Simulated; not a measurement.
**CoN: energy over volume and magnetic moment**

Computed with an electronic-structure code (DFT PBE, scalar-relativistic, plane waves, PAW, unless a step's input says otherwise).

## (1) The structure to begin with

Symmetry: F-43m, No. 216, cubic system. Conventional cell: a = 4.220 Å, b = 4.220 Å, c = 4.220 Å, α = 90.00°, β = 90.00°, γ = 90.00°. Co (site symmetry -43m) has 4 N at 1.83 Å as nearest neighbours. N (site symmetry -43m) has 4 Co at 1.83 Å as nearest neighbours.

Structure file:

```cif
data_structure
_symmetry_space_group_name_H-M 'F-43m'
_symmetry_Int_Tables_number 216
_cell_length_a 4.2201
_cell_length_b 4.2201
_cell_length_c 4.2201
_cell_angle_alpha 90.000
_cell_angle_beta 90.000
_cell_angle_gamma 90.000
_cell_volume 75.16
loop_
_atom_site_label
_atom_site_type_symbol
_atom_site_symmetry_multiplicity
_atom_site_Wyckoff_symbol
_atom_site_fract_x
_atom_site_fract_y
_atom_site_fract_z
_atom_site_occupancy
Co1 Co 4 a 0.00000 0.00000 0.00000 1
N1 N 4 d 0.25000 0.25000 0.75000 1
```

The structure comes from the Materials Project (structure only). Such an entry need not be the stable form.

## (5) Setting up the map

The energy is mapped over volume and a fixed ferromagnetic moment.

The axes are (1) volume per atom: 9 values from 7.86 to 11.30 Å³; (2) total spin moment of the cell, held fixed: 11 values from 0.00 to 2.20 μB.

Nothing else is relaxed (shape and fractional coordinates fixed). Points are written as (first, second).

(The set-up runs are not shown.)

## (6) Point (11.30 Å³, 2.20 μB)

The input, input.yaml:

```yaml
crystal:
  lattice:
    - [0.0, 2.2443479537, 2.2443479537]
    - [2.2443479537, 0.0, 2.2443479537]
    - [2.2443479537, 2.2443479537, 0.0]
  atoms:
    - { symbol: Co, position: [0.0, 0.0, 0.0], spin: 2.2 }
    - { symbol: "N", position: [0.25, 0.25, 0.25] }
basis:
  ecutwfc: 520.0
kpoints:
  mp_grid: { grid: [20, 20, 20] }
hamiltonian:
  xc: pbe
scf:
  occupations: { method: gaussian, width: 0.15 }
  lower_state_search: "off"
output:
  forces: true
  stress: true
  eigenvalues: true
  populations: true
magnetization:
  spin_polarized: true
  initial_magnetization: 2.2
  spin_locking: { lock_magnetization: hard }
```

Started as:

```bash
dft run input.yaml --threads 2 --pin off --max-ram 4096MiB --backend cpu --events-out ev --progress --plain --runs-dir out
```

What time and memory should one allow on 2 threads of Arm Neoverse V1, shared host?

About 18 s, with a peak of 0.53 GiB.
